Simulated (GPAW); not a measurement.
# GaN (F-43m) in GPAW: further runs

The runs below take GaN through equation of state, band structure, with PBE, revTPSS.

All numbers are computed with GPAW 26.7.0; they aren't measurements. Logs are shortened: lines on timing, memory, paths and dates and some standing lists are left out, and cuts for length are marked. The log counts tension as positive stress, the text compression.

**What was measured.**

From a printed reference work, textbook, for a bulk crystal of GaN at 0 K: band gap 3.299 eV (direct).

The results are compared with them further down.

## Step 1: Starting point

It takes space group F-43m (No. 216, cubic). The conventional cell has a = 4.507 Å, b = 4.507 Å, c = 4.507 Å, α = 90.00°, β = 90.00°, γ = 90.00°. Ga (site symmetry -43m) is surrounded by 4 N at 1.95 Å. Around N (site symmetry -43m) lie 4 Ga at 1.95 Å.

The cell is a database's computed one.

## Step 2: Equation of state, PBE

Input file run.py:

```python
from ase.eos import EquationOfState
from ase.io import Trajectory
from ase.spacegroup import crystal
from ase.units import GPa
from gpaw import GPAW

# Ga 4a
# N 4d
atoms = crystal(['Ga', 'N'],
                basis=[[0.0, 0.0, 0.0],
                       [0.25, 0.25, 0.75]],
                spacegroup=216, setting=1,  # F-43m
                cellpar=[4.50700122, 4.50700122, 4.50700122, 90.0, 90.0, 90.0],
                primitive_cell=True)

traj = Trajectory('eos.traj', 'w')
volumes, energies = [], []
for x in [0.94, 0.96, 0.98, 1.0, 1.02, 1.04, 1.06]:
    a = atoms.copy()
    a.set_cell(atoms.cell * x**(1 / 3), scale_atoms=True)
    calc = GPAW(mode='lcao',
                h=0.18,
                basis='dzp',
                xc='PBE',
                kpts={'size': (10, 10, 10), 'gamma': True},
                occupations={'name': 'fermi-dirac', 'width': 0.05},
                convergence={'density': 1e-05, 'energy': 1e-05},
                maxiter=150,
                txt=f'eos-{x:.2f}.txt')
    a.calc = calc
    energies.append(a.get_potential_energy(force_consistent=True))
    volumes.append(a.get_volume())
    calc.write(f'eos-{x:.2f}.gpw')
    traj.write(a)
    print(f'{x:.2f} {volumes[-1]:10.4f} A^3 {energies[-1]:14.6f} eV', flush=True)

v0, e0, B = EquationOfState(volumes, energies, eos='birchmurnaghan').fit()
print(f'V0 = {v0:.4f} A^3, E0 = {e0:.6f} eV, B0 = {B / GPa:.2f} GPa')
```

Potentials or basis: GPAW PAW data sets (gpaw-data 1.2.1), lcao:dzp.

On the command line:

```sh
> OMP_NUM_THREADS=1 python run.py
```

What it wrote:

```text
__  _  _
 | _ |_)|_||  |
 |__||  | ||/\| - 26.7.0

Input parameters:
  mode=LCAO(),
  basis={'default': 'dzp'},
  convergence={'density': 1e-05, 'energy': 1e-05},
  h=0.18,
  kpts=MonkhorstPack(size=(10, 10, 10), gamma=True),
  maxiter=150,
  occupations=Occupations(name='fermi-dirac', width=0.05),
  xc=XC(name='PBE')

                 N

       Ga

Atoms  # Å, Bohr magnetons
|   | symbol |        x |        y |        z |    initial magnetic moments |
|---|--------|----------|----------|----------|-----------------------------|
| 0 |     Ga | 0.000000 | 0.000000 | 0.000000 | ( 0.0000,  0.0000,  0.0000) |
| 1 |      N | 3.311247 | 3.311247 | 3.311247 | ( 0.0000,  0.0000,  0.0000) |

Unit cell  # Å
| periodic |        x |        y |        z |  lengths |    angles |
|----------|----------|----------|----------|----------|-----------|
|      yes | 0.000000 | 2.207498 | 2.207498 | 3.121873 | 60.000000 |
|      yes | 2.207498 | 0.000000 | 2.207498 | 3.121873 | 60.000000 |
|      yes | 2.207498 | 2.207498 | 0.000000 | 3.121873 | 60.000000 |

Number of symmetries: 24
Symmetry operations  # r_c * U_cc + t_c -> r_c
|    | kind |            matrix            |
|----|------|------------------------------|
|  0 |  E   |  1, 0, 0,  0, 1, 0,  0, 0, 1 |
|  1 |  σ   |  1, 0, 0,  0, 0, 1,  0, 1, 0 |
|  2 |  σ   |  1, 0,-1,  0, 1,-1,  0, 0,-1 |
|  3 |  C3  |  1, 0,-1,  0, 0,-1,  0, 1,-1 |
|  4 |  C3  |  1,-1, 0,  0,-1, 1,  0,-1, 0 |
|  5 |  σ   |  1,-1, 0,  0,-1, 0,  0,-1, 1 |
|  6 |  σ   |  0, 1, 0,  1, 0, 0,  0, 0, 1 |
|  7 |  C3  |  0, 1, 0,  0, 0, 1,  1, 0, 0 |
|  8 |  C2  |  0, 1,-1,  1, 0,-1,  0, 0,-1 |
|  9 |  S4  |  0, 1,-1,  0, 0,-1,  1, 0,-1 |
| 10 |  C3  |  0, 0, 1,  1, 0, 0,  0, 1, 0 |
| 11 |  σ   |  0, 0, 1,  0, 1, 0,  1, 0, 0 |
| 12 |  S4  |  0, 0,-1,  1, 0,-1,  0, 1,-1 |
| 13 |  C3  |  0, 0,-1,  0, 1,-1,  1, 0,-1 |
| 14 |  S4  |  0,-1, 1,  1,-1, 0,  0,-1, 0 |
| 15 |  C2  |  0,-1, 1,  0,-1, 0,  1,-1, 0 |
| 16 |  C3  |  0,-1, 0,  1,-1, 0,  0,-1, 1 |
| 17 |  S4  |  0,-1, 0,  0,-1, 1,  1,-1, 0 |
| 18 |  S4  | -1, 1, 0, -1, 0, 1, -1, 0, 0 |
| 19 |  C3  | -1, 1, 0, -1, 0, 0, -1, 0, 1 |
| 20 |  C3  | -1, 0, 1, -1, 1, 0, -1, 0, 0 |
| 21 |  S4  | -1, 0, 1, -1, 0, 0, -1, 1, 0 |
| 22 |  σ   | -1, 0, 0, -1, 1, 0, -1, 0, 1 |
| 23 |  C2  | -1, 0, 0, -1, 0, 1, -1, 1, 0 |

BZ-sampling:
  Number of BZ points: 1000
  Number of IBZ points: 47

  Monkhorst-Pack size: [10, 10, 10]
  Monkhorst-Pack shift: [0.05, 0.05, 0.05]

K-points  # in reciprocal-cell coordinates
|     |                                coordinates |     weight |
|-----|--------------------------------------------|------------|
|   0 | (  0.00000000,   0.00000000,   0.00000000) | 0.00100000 |
|   1 | (  0.10000000,   0.10000000,   0.00000000) | 0.00600000 |
|   2 | (  0.10000000,   0.10000000,   0.10000000) | 0.00800000 |
|   3 | (  0.20000000,   0.10000000,   0.10000000) | 0.01200000 |
|   4 | (  0.20000000,   0.20000000,   0.00000000) | 0.00600000 |
|   5 | (  0.20000000,   0.20000000,   0.10000000) | 0.02400000 |
|   6 | (  0.20000000,   0.20000000,   0.20000000) | 0.00800000 |
|   7 | (  0.30000000,   0.20000000,   0.10000000) | 0.02400000 |
|   8 | (  0.30000000,   0.20000000,   0.20000000) | 0.02400000 |
|   9 | (  0.30000000,   0.30000000,   0.00000000) | 0.00600000 |
| ... |                                            |            |
|  46 | (  0.50000000,   0.50000000,   0.50000000) | 0.00400000 |

basis functions: 26
Spin-components: 1 (collinear spins)
Bands:           8
Projectors:      10
Spin-degeneracy: 2
Datatype:        <class 'complex'>

Parallelization:
  kpt:    1
  domain: 1
  band:   1

[... 225 lines left out ...]
        l=0, rc=7.2656 Bohr: 4s-sz confined orbital
        l=1, rc=10.3438 Bohr: 4p-sz confined orbital
        l=0, rc=4.1406 Bohr: 4s-dz split-valence wave
        l=1, rc=6.0938 Bohr: 4p-dz split-valence wave
        l=2, rc=10.3438 Bohr: d-type Gaussian polarization
      Number of RI-basis functions 0

  N:
    name:    Nitrogen
    Z:       7.0
    valence: 5
    core:    2
    charge:  0.0  # [|e|]
    compensation charges:
      type: gauss
      rc: 0.18  # [Å]
      lmax: 2
    cutoffs:
      filter: 1.11  # [Å]
      core: 0.96  # [Å]
    projectors
    | kind |    occ | energy [eV] | rcut [Å] |
    |------|--------|-------------|----------|
    |   2s |  2.000 |     -18.583 |    0.603 |
    |   2p |  3.000 |      -7.089 |    0.529 |
    |    s |        |       8.629 |    0.603 |
    |    p |        |      20.123 |    0.529 |
    |    d |        |       0.000 |    0.577 |

    LCAO basis set for N:
      Name: dzp
      File: <dir>
      Number of radial functions: 5
      Number of spherical harmonics: 13
        l=0, rc=4.8594 Bohr: 2s-sz confined orbital
        l=1, rc=6.0625 Bohr: 2p-sz confined orbital
        l=0, rc=2.6094 Bohr: 2s-dz split-valence wave
        l=1, rc=3.2656 Bohr: 2p-dz split-valence wave
        l=2, rc=6.0625 Bohr: d-type Gaussian polarization
      Number of RI-basis functions 0

Reference energy: -54366.393033  # eV

eigensolver:
  <gpaw.new.lcao.eigensolver.LCAOEigensolver object>
density mixing:
  MSR1-Mixer
  Pratt-step length: 0.05
  Maximum mixing coefficient: 0.75
  Old densities: 10
  SVD Regularization: 0.005
  Good broyden scale: 1.0
  Trust region scale: 1.0
  Backstep threshold: 4.0
  History deletion threshold: 6.0
  Fourier metric: weight=20.0, sigma=0.015

occupation numbers:
  Fermi-Dirac:
    width: 0.0500  # eV

FastPoissonSolver using
    Stencil: 12*3+1=37 point O(h^6) finite-difference Laplacian
    FFT axes: [np.int64(0), np.int64(1), np.int64(2)]
    FST axes: []

xc functional:
  name: PBE with 2 nearest neighbor stencil
interpolation: tri-quintic # 5. degree polynomial

convergence criteria:
- Maximum integral of absolute [dens]ity change: 1e-05 electrons / valence electron
- Maximum [total energy] change in last 3 cyles: 1e-05 eV / valence electron
- Maximum integral of absolute [eigenst]ate change: 4e-08 eV^2 / valence electron
maximum number of iterations: 150

SCF iterations
|iter     | |      energy | eigst |  dens |
|---------|-|-------------|-------|-------|
|iter:   1| |  -12.468249 |      c|       |
|iter:   2| |  -12.102436 |      c| -0.63 |
|iter:   3| |  -11.080256 |      c| -0.68 |
|iter:   4| |  -11.076392 |      c| -1.41 |
|iter:   5| |  -11.075682 |      c| -1.69 |
|iter:   6| |  -11.075686 |      c| -3.28 |
|iter:   7| |  -11.075691c|      c| -3.69 |
|iter:   8| |  -11.075691c|      c| -4.75 |
|iter:   9| |  -11.075691c|      c| -5.26c|

Converged in 9 steps
Energy contributions relative to reference atoms: (reference = -54366.393033)

Energy contributions:
  Kinetic:          62.454640
  Coulomb:         -54.854135
  Zero:              0.499727
  External:          0.000000
  Xc:              -19.175923
  Entropy:          -0.000000
  Spinorbit:         0.000000
  ----------------------------
  Free energy:     -11.075691
  Extrapolated:    -11.075691

dipole moment: (-9.782279, -9.782279, -9.782279)  # |e|*Ang

Fermi level: 8.625
Eigenvalues  # (at kpt = [0.000, 0.000, 0.000])
| band index |      eig [eV] | occ [0-2] |
|------------|---------------|-----------|
|          0 |        -9.252 |     2.000 |
|          1 |         7.334 |     2.000 |
|          2 |         7.334 |     2.000 |
|          3 |         7.347 |     2.000 |
|          4 |         9.526 |     0.000 |
|          5 |        18.087 |     0.000 |
|          6 |        18.087 |     0.000 |
|          7 |        18.087 |     0.000 |

Gap: 2.179 eV
Transition (v -> c):
  (s=0, k=0, n=3, [0.00, 0.00, 0.00]) -> (s=0, k=0, n=4, [0.00, 0.00, 0.00])
No difference between direct/indirect transitions
# Writing to eos-0.94.gpw (mode='')
```

stdout:

```text
0.94    21.5145 A^3     -11.075691 eV
0.96    21.9722 A^3     -11.167210 eV
0.98    22.4300 A^3     -11.240399 eV
1.00    22.8877 A^3     -11.296733 eV
1.02    23.3455 A^3     -11.337265 eV
1.04    23.8033 A^3     -11.363707 eV
1.06    24.2610 A^3     -11.377818 eV
<dir> UserWarning: The minimum volume of your fit is not in your volumes.  You may not have a minimum in your dataset!
  warnings.warn(
V0 = 24.5771 A^3, E0 = -11.380400 eV, B0 = 205.97 GPa
```

eos-0.96.txt:

```text
SCF iterations
|iter     | |      energy | eigst |  dens |
|---------|-|-------------|-------|-------|
|iter:   1| |  -12.523519 |      c|       |
|iter:   2| |  -12.163096 |      c| -0.63 |
|iter:   3| |  -11.170952 |      c| -0.69 |
|iter:   4| |  -11.167746 |      c| -1.40 |
|iter:   5| |  -11.167201 |      c| -1.68 |
|iter:   6| |  -11.167205 |      c| -3.34 |
|iter:   7| |  -11.167210c|      c| -3.74 |
|iter:   8| |  -11.167210c|      c| -4.76 |
|iter:   9| |  -11.167210c|      c| -5.33c|

Converged in 9 steps
Energy contributions relative to reference atoms: (reference = -54366.393033)

Energy contributions:
  Kinetic:          57.577537
  Coulomb:         -50.725845
  Zero:              0.503567
  External:          0.000000
  Xc:              -18.522470
  Entropy:          -0.000000
  Spinorbit:         0.000000
  ----------------------------
  Free energy:     -11.167210
  Extrapolated:    -11.167210

dipole moment: (-9.881410, -9.881410, -9.881410)  # |e|*Ang

Fermi level: 8.002
Eigenvalues  # (at kpt = [0.000, 0.000, 0.000])
| band index |      eig [eV] | occ [0-2] |
|------------|---------------|-----------|
|          0 |        -9.332 |     2.000 |
|          1 |         7.056 |     2.000 |
|          2 |         7.056 |     2.000 |
|          3 |         7.069 |     2.000 |
|          4 |         9.111 |     0.000 |
|          5 |        17.671 |     0.000 |
|          6 |        17.671 |     0.000 |
|          7 |        17.671 |     0.000 |

Gap: 2.042 eV
Transition (v -> c):
  (s=0, k=0, n=3, [0.00, 0.00, 0.00]) -> (s=0, k=0, n=4, [0.00, 0.00, 0.00])
No difference between direct/indirect transitions
# Writing to eos-0.96.gpw (mode='')
```

It took 13 min on 1 thread of Arm Neoverse V1, shared host; peak memory 0.28 GiB.

What came out:

| Item | Value |
| --- | --- |
| Equilibrium volume | 12.29 Å³/atom (rough: see the caveat) |
| Bulk modulus | 206 GPa (rough) |

Energy against volume, from the lowest point:
```
volume (Å³/atom)  energy (meV/atom)
          10.757             151.06
          10.986             105.30
          11.215              68.71
          11.444              40.54
          11.673              20.28
          11.902               7.06
          12.131               0.00
```

Caveat: the data sets keep Ga 3d, Li 1s and Be 1s frozen, and some such compounds lay over 1.5 % in volume off other programs; the minimum lies near or beyond the end of the volumes run; the basis of atomic orbitals isn't converged, which shifts pressures, moduli and gaps.

(Continued in part 2 of 2.)
